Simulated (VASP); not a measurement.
# CdTe (P6_3mc) in VASP: further runs

Runs on CdTe. Level: r2SCAN. Tasks: single point.

Everything below comes from runs of VASP 6.6.1. Logs are shortened: lines on timing, memory, paths and dates and some standing lists are left out, and cuts for length are marked.

**1. The structure**

Symmetry: P6_3mc, No. 186, hexagonal system. The conventional cell has a = 4.633 Å, b = 4.633 Å, c = 7.602 Å, α = 90.00°, β = 90.00°, γ = 120.00°. Around Te (site symmetry 3m) lie 4 Cd at 2.84 to 2.85 Å. Cd (site symmetry 3m) is surrounded by 4 Te at 2.84 to 2.85 Å.

Measurements of this composition are mostly on another form, of space group No. 216.

**2. Single point, r2SCAN**

File INCAR:

```
PREC = Accurate
ENCUT = 400
EDIFF = 1E-6
ISMEAR = 0
SIGMA = 0.05
LREAL = Auto
LASPH = T
NELM = 100
ALGO = Normal
ISIF = 2
LWAVE = F
LCHARG = F
METAGGA = R2SCAN
LMIXTAU = T
NBANDS = 26
ADDGRID = F
```

File KPOINTS:

```
regular mesh
0
Gamma
  6 6 3
```

File POSCAR:

```
CdTe
1.0
    4.6332671542      0.0000000000      0.0000000000
   -2.3166335771      4.0125270580      0.0000000000
    0.0000000000      0.0000000000      7.6024321800
Te Cd
2 2
Direct
    0.6312480000      0.3140710000      0.8723160000
    0.3231920000      0.6621250000      0.3836760000
    0.6530250000      0.3292040000      0.5078560000
    0.3374040000      0.6721380000      0.0060030000
```

Potentials or basis: VASP PAW PBE potentials, release 64 (Te, Cd).

On the command line:

```
$ cat potpaw_PBE.64/Te/POTCAR potpaw_PBE.64/Cd/POTCAR > POTCAR
$ mpirun -np 1 vasp_std > vasp.out
```

OUTCAR:

```text
PREC = Accurate
   ENCUT = 400
   EDIFF = 1E-6
   ISMEAR = 0
   LREAL = Auto
   LASPH = T
   NELM = 100
   ISIF = 2
   METAGGA = R2SCAN

 Found     56 irreducible k-points:

 Following reciprocal coordinates:
            Coordinates               Weight
  0.000000  0.000000  0.000000      1.000000
  0.166667  0.000000  0.000000      2.000000
  0.000000  0.166667  0.000000      2.000000
 -0.166667  0.166667  0.000000      2.000000
  0.333333  0.000000  0.000000      2.000000
  0.000000  0.333333  0.000000      2.000000
   k-points           NKPTS =     56   k-points in BZ     NKDIM =     56   number of bands    NBANDS=     26
   number of dos      NEDOS =    301   number of ions     NIONS =      4
   total plane-waves  NPLWV =  45000
   dimension x,y,z NGX =    30 NGY =   30 NGZ =   50
   dimension x,y,z NGXF=    60 NGYF=   60 NGZF=  100
   ions per type =               2   2
   NGX,Y,Z   is equivalent  to a cutoff of  10.76, 10.76, 10.93 a.u.
   NGXF,Y,Z  is equivalent  to a cutoff of  21.53, 21.53, 21.87 a.u.
 SYSTEM =  unknown system
   PREC   = accura    normal or accurate (medium, high low for compatibility)
   ISTART =      0    job   : 0-new  1-cont  2-samecut
   ICHARG =      2    charge: 1-file 2-atom 10-const
   ISPIN  =      1    spin polarized calculation?
   LNONCOLLINEAR =      F non collinear calculations
   LSORBIT =      F    spin-orbit coupling
   LASPH  =      T    aspherical Exc in radial PAW
   ENCUT  =  400.0 eV  29.40 Ry    5.42 a.u.   7.56  7.56 12.40*2*pi/ulx,y,z
   NELM   =    100;   NELMIN=  2; NELMDL= -5     # of ELM steps
   EDIFF  = 0.1E-05   stopping-criterion for ELM
   LREAL  =      T    real-space projection
   EDIFFG = 0.1E-04   stopping-criterion for IOM
   NSW    =      0    number of steps for IOM
   IBRION =     -1    ionic relax: 0-MD 1-quasi-New 2-CG
   NFREE  =      0    steps in history (QN), initial steepest desc. (CG)
   ISIF   =      2    stress and relaxation
   ISYM   =      2    0-nonsym 1-usesym 2-fastsym
   POTIM  = 0.5000    time-step for ionic-motion
   TEBEG  =    0.0;   TEEND  =   0.0 temperature during run
   PSTRESS=    0.0 pullay stress
   NELECT =      36.0000    total number of electrons
   NUPDOWN=      -1.0000    fix difference up-down
   EMIN   =  10.00;   EMAX   =-10.00  energy-range for DOS
   EFERMI =   0.00;   METHOD = LEGACY
   ISMEAR =     0;   SIGMA  =   0.05  broadening in eV -4-tet -1-fermi 0-gaus
   EFERMI_NEDOS =   21; number of points for ismear=-14 and -15
   IALGO  =     38    algorithm
   IMIX   =      4    mixing-type and parameters
     AMIX     =   0.40;   BMIX     =  1.00
     AMIX_MAG =   1.60;   BMIX_MAG =  1.00
  volume/ion in A,a.u.               =      35.33       238.45
  Fermi-wavevector in a.u.,A,eV,Ry     =   1.037743  1.961049 14.652250  1.076910
  Thomas-Fermi vector in A             =   2.172195
   LORBIT       =      0    0 simple, 1 ext, 2 COOP (PROOUT), +10 PAW based schemes
   METAGGA = R2SCAN    functional components
   LHFCALC =     F    Hartree Fock is set to
   AEXX    =    0.0000 exact exchange contribution
   IVDW    =     0    specifies the selected vdW correction
   LEPSILON=     F    determine dielectric tensor
   LRPA    =     F    only Hartree local field effects (RPA)
 non-spin polarized calculation
 Gauss-broadening in eV      SIGMA  =   0.05
  energy-cutoff  :      400.00
  volume of cell :      141.34
 maximum number of plane-waves:      2583
   NGX = 15   NGY = 15   NGZ = 25

 number of electron      35.9999998 magnetization

 Free energy of the ion-electron system (eV)
  ---------------------------------------------------
  ext. energy  EPLUGINS =         0.00000000
  ---------------------------------------------------
  free energy    TOTEN  =       -93.20787559 eV

  energy without entropy =      -93.20787559  energy(sigma->0) =      -93.20787559

 E-fermi :   2.0414     XC(G=0):  -8.9227

 val. band max:        1.8346475688   @ k =   0.0000   0.0000   0.0000
 cond. band min:       2.9782574457   @ k =   0.0000   0.0000   0.0000
 fundamental gap:      1.1436098769
 Fermi energy:         2.0413896379

 k-point     1 :       0.0000    0.0000    0.0000
  band No.  band energies     occupation
      1      -9.5647      2.00000
      2      -9.1806      2.00000
      3      -6.7111      2.00000
      4      -6.6986      2.00000
      5      -6.6600      2.00000
      6      -6.6409      2.00000
      7      -6.5875      2.00000
      8      -6.4502      2.00000
      9      -6.4484      2.00000
     10      -6.4197      2.00000
     11      -6.4183      2.00000
     12      -6.0833      2.00000
     13      -2.5699      2.00000
     14       0.9058      2.00000
     15       1.1246      2.00000
     16       1.6860      2.00000
     17       1.7630      2.00000
     18       1.8346      2.00000
     19       2.9783      0.00000
     20       3.8652      0.00000
     21       6.7257      0.00000
     22       6.8018      0.00000
     23       6.9861      0.00000
     24       7.7753      0.00000
     25       8.1732      0.00000
     26       9.4426      0.00000

 k-point     2 :       0.1667    0.0000    0.0000
  band No.  band energies     occupation
      1      -9.4833      2.00000
      2      -9.1452      2.00000
      3      -6.6986      2.00000
      4      -6.6861      2.00000
      5      -6.6211      2.00000
      6      -6.6104      2.00000
      7      -6.5478      2.00000
      8      -6.4569      2.00000
      9      -6.4479      2.00000
     10      -6.4284      2.00000
     11      -6.4157      2.00000
     12      -6.0269      2.00000
     13      -2.4369      2.00000
     14       0.0678      2.00000
     15       0.5438      2.00000
     16       0.6314      2.00000
     17       1.5058      2.00000
     18       1.5735      2.00000
     19       4.0205      0.00000
     20       4.6812      0.00000
     21       6.3125      0.00000
     22       7.1096      0.00000
     23       7.1683      0.00000
     24       7.7830      0.00000
     25       8.6007      0.00000
     26       8.8074      0.00000

 k-point     3 :       0.0000    0.1667    0.0000
  band No.  band energies     occupation
      1      -9.4781      2.00000
      2      -9.1449      2.00000
      3      -6.6870      2.00000
      4      -6.6619      2.00000
      5      -6.6297      2.00000
      6      -6.6089      2.00000
      7      -6.5615      2.00000
      8      -6.4578      2.00000
      9      -6.4493      2.00000
     10      -6.4295      2.00000
     11      -6.4154      2.00000
     12      -6.0276      2.00000
     13      -2.4401      2.00000
     14      -0.0586      2.00000
     15       0.4134      2.00000
     16       0.7689      2.00000
     17       1.4670      2.00000
     18       1.6370      2.00000
     19       4.0741      0.00000
     20       4.7356      0.00000
     21       6.3903      0.00000
     22       7.0380      0.00000
     23       7.2146      0.00000
     24       7.9902      0.00000
     25       8.5764      0.00000
     26       8.6872      0.00000

 k-point     4 :      -0.1667    0.1667    0.0000
  band No.  band energies     occupation
      1      -9.4784      2.00000
      2      -9.1446      2.00000
      3      -6.6909      2.00000
      4      -6.6605      2.00000
      5      -6.6261      2.00000
      6      -6.6111      2.00000
      7      -6.5627      2.00000
      8      -6.4579      2.00000
      9      -6.4489      2.00000
     10      -6.4291      2.00000
     11      -6.4153      2.00000
     12      -6.0275      2.00000
     13      -2.4401      2.00000
     14      -0.0496      2.00000
     15       0.4119      2.00000
     16       0.7709      2.00000
     17       1.4630      2.00000
     18       1.6385      2.00000
     19       4.0713      0.00000
     20       4.7335      0.00000
     21       6.3804      0.00000
     22       7.0238      0.00000
     23       7.2336      0.00000
     24       7.9601      0.00000
     25       8.5868      0.00000
     26       8.6934      0.00000

 k-point     5 :       0.3333    0.0000    0.0000
  band No.  band energies     occupation
      1      -9.3119      2.00000
      2      -9.0835      2.00000
      3      -6.6754      2.00000
      4      -6.6656      2.00000
      5      -6.5807      2.00000
      6      -6.5456      2.00000
      7      -6.4808      2.00000
      8      -6.4574      2.00000
      9      -6.4355      2.00000
     10      -6.4065      2.00000
     11      -6.3277      2.00000
     12      -5.9111      2.00000
     13      -2.2902      2.00000
     14      -1.1116      2.00000
     15      -0.7723      2.00000
     16       0.1671      2.00000
     17       0.9562      2.00000
     18       1.2168      2.00000
     19       4.4807      0.00000
     20       4.7815      0.00000
     21       6.2908      0.00000
     22       7.1920      0.00000
     23       7.3531      0.00000
     24       8.6943      0.00000
     25       9.1774      0.00000
     26       9.5000      0.00000

 k-point     6 :       0.0000    0.3333    0.0000
  band No.  band energies     occupation
      1      -9.2926      2.00000
      2      -9.0863      2.00000
      3      -6.6477      2.00000
      4      -6.6224      2.00000
      5      -6.5733      2.00000
      6      -6.5426      2.00000
      7      -6.4920      2.00000
      8      -6.4552      2.00000
      9      -6.4399      2.00000
     10      -6.4094      2.00000
     11      -6.3490      2.00000
     12      -5.9144      2.00000
     13      -2.3353      2.00000
     14      -1.2412      2.00000
     15      -0.8625      2.00000
     16       0.2444      2.00000
     17       0.8292      2.00000
     18       1.2647      2.00000
     19       4.6746      0.00000
     20       4.8772      0.00000
     21       6.5170      0.00000
     22       7.1472      0.00000
     23       7.3836      0.00000
     24       8.7239      0.00000
     25       8.9632      0.00000
     26       9.6356      0.00000

 [... further k-points ...]

------------------------ aborting loop because EDIFF is reached ----------------------------------------

  FORCE on cell =-STRESS in cart. coord.  units (eV):
  Direction    XX          YY          ZZ          XY          YZ          ZX
  --------------------------------------------------------------------------------------
  -------------------------------------------------------------------------------------
  Total       -0.6104764      0.2510777      0.2253847     -0.5793771     -0.2992436     -0.2259623
  in kB       -6.9202464      2.8461701      2.5549193     -6.5677105     -3.3921702     -2.5614670
  external PRESSURE =      -0.5063857 kB  Pullay stress =       0.0000000 kB

 VOLUME and BASIS-vectors are now :
 -----------------------------------------------------------------------------
  energy-cutoff  :      400.00
  volume of cell :      141.34
      direct lattice vectors                 reciprocal lattice vectors
     4.633267154  0.000000000  0.000000000     0.215830421  0.124609752  0.000000000
    -2.316633577  4.012527058  0.000000000     0.000000000  0.249219503  0.000000000
     0.000000000  0.000000000  7.602432180     0.000000000  0.000000000  0.131536852

 POSITION                                       TOTAL-FORCE (eV/Angst)
 -----------------------------------------------------------------------------------
      2.19715      1.26022      6.63172         0.368449      0.361433      0.419612
     -0.03647      2.65679      2.91687        -0.090680     -0.004696     -0.257912
      2.26299      1.32094      3.86094         0.061241     -0.015578     -0.256018
      0.00619      2.69697      0.04564        -0.339010     -0.341159      0.094318
 -----------------------------------------------------------------------------------
    total drift:                               -0.002814     -0.002316      0.004879

  FREE ENERGIE OF THE ION-ELECTRON SYSTEM (eV)
  ---------------------------------------------------
  free  energy   TOTEN  =       -93.2078755857 eV

  energy  without entropy=      -93.2078755857  energy(sigma->0) =      -93.20787559
```

Wall time 8.1 min (1 thread of Intel Xeon 6975P-C (Granite Rapids), shared host); peak memory 0.25 GiB.

The run converged, but some of its settings lie outside the range that counts as converged, so its numbers aren't taken as properties of the crystal.

What came out:

```
Free energy            : -93.2079 eV
Pressure               : -0.1 GPa
Largest force          : 0.665 eV/Å
Band gap on the k mesh : 1.14 eV, direct
```

Caveat: the PAW data sets were made with another functional, which shifts forces and pressure a little; spin-orbit coupling is left out, which moves the levels of the heavy elements.

**3. Single point, r2SCAN**

Edit INCAR of step 2 so:

```diff
@@ -2,6 +2,6 @@
 ENCUT = 400
-EDIFF = 1E-6
+EDIFF = 0.01
 ISMEAR = 0
 SIGMA = 0.05
-LREAL = Auto
+LREAL = F
 LASPH = T
```

KPOINTS is that of step 2.

File POSCAR:

```
CdTe
1.0
    4.6332671542      0.0000000000      0.0000000000
   -2.3166335771      4.0125270580      0.0000000000
    0.0000000000      0.0000000000      7.6024321800
Te Cd
2 2
Direct
    0.6666666667      0.3333333333      0.8746354400
    0.3333333333      0.6666666667      0.3746354400
    0.6666666667      0.3333333333      0.5003645600
    0.3333333333      0.6666666667      0.0003645600
```

Potentials or basis: VASP PAW PBE potentials, release 64 (Te, Cd).

On the command line:

```
$ cat potpaw_PBE.64/Te/POTCAR potpaw_PBE.64/Cd/POTCAR > POTCAR
$ mpirun -np 1 vasp_std > vasp.out
```

Run time: 77 s. Hardware: 1 thread of Intel Xeon 6975P-C (Granite Rapids), shared host; peak memory 0.21 GiB.

These settings aren't checked as converged: the numbers below hold their error.

Results:

```
Free energy            : -93.2616 eV
Pressure               : -0.7 GPa
Band gap on the k mesh : 1.18 eV, direct
```

Caveat: the PAW data sets were made with another functional, which shifts forces and pressure a little; spin-orbit coupling is left out, which moves the levels of the heavy elements.

**4. Single point, r2SCAN**

INCAR is that of step 3.

KPOINTS is that of step 3.

File POSCAR:

```
CdTe
1.0
    4.6332671542      0.0000000000      0.0000000000
   -2.3166335771      4.0125270580      0.0000000000
    0.0000000000      0.0000000000      7.6024321800
Te Cd
2 2
Direct
    0.6312480000      0.3140710000      0.8723160000
    0.3231920000      0.6621250000      0.3836760000
    0.6530250000      0.3292040000      0.5078560000
    0.3374040000      0.6721380000      0.0060030000
```

On the command line:

```
$ cat potpaw_PBE.64/Te/POTCAR potpaw_PBE.64/Cd/POTCAR > POTCAR
$ mpirun -np 1 vasp_std > vasp.out
```

Run time: 3.8 min. Hardware: 1 thread of Intel Xeon 6975P-C (Granite Rapids), shared host; peak memory 0.28 GiB.

The run converged, but some of its settings lie outside the range that counts as converged, so its numbers aren't taken as properties of the crystal.

Results:

```
Free energy            : -92.8014 eV
Pressure               : 1.3 GPa
Largest force          : 0.669 eV/Å
Band gap on the k mesh : 1.25 eV, direct
```

Caveat: the PAW data sets were made with another functional, which shifts forces and pressure a little; spin-orbit coupling is left out, which moves the levels of the heavy elements.

**5. Single point, r2SCAN**

Edit INCAR of step 4 so:

```diff
@@ -2,3 +2,3 @@
 ENCUT = 400
-EDIFF = 0.01
+EDIFF = 0.001
 ISMEAR = 0
```

KPOINTS is that of step 4.

File POSCAR:

```
CdTe
1.0
    4.6332671542      0.0000000000      0.0000000000
   -2.3166335771      4.0125270580      0.0000000000
    0.0000000000      0.0000000000      7.6024321800
Te Cd
2 2
Direct
    0.6666666667      0.3333333333      0.8746354400
    0.3333333333      0.6666666667      0.3746354400
    0.6666666667      0.3333333333      0.5003645600
    0.3333333333      0.6666666667      0.0003645600
```

On the command line:

```
$ cat potpaw_PBE.64/Te/POTCAR potpaw_PBE.64/Cd/POTCAR > POTCAR
$ mpirun -np 1 vasp_std > vasp.out
```

It took 92 s on 1 thread of Intel Xeon 6975P-C (Granite Rapids), shared host; peak memory 0.21 GiB.

The run converged, but some of its settings lie outside the range that counts as converged, so its numbers aren't taken as properties of the crystal.

What came out:

```yaml
Free_energy: -93.2665 eV
Pressure: 0.0 GPa
Band_gap_on_the_k_mesh: 1.18 eV, direct
```

Caveat: the PAW data sets were made with another functional, which shifts forces and pressure a little; spin-orbit coupling is left out, which moves the levels of the heavy elements.
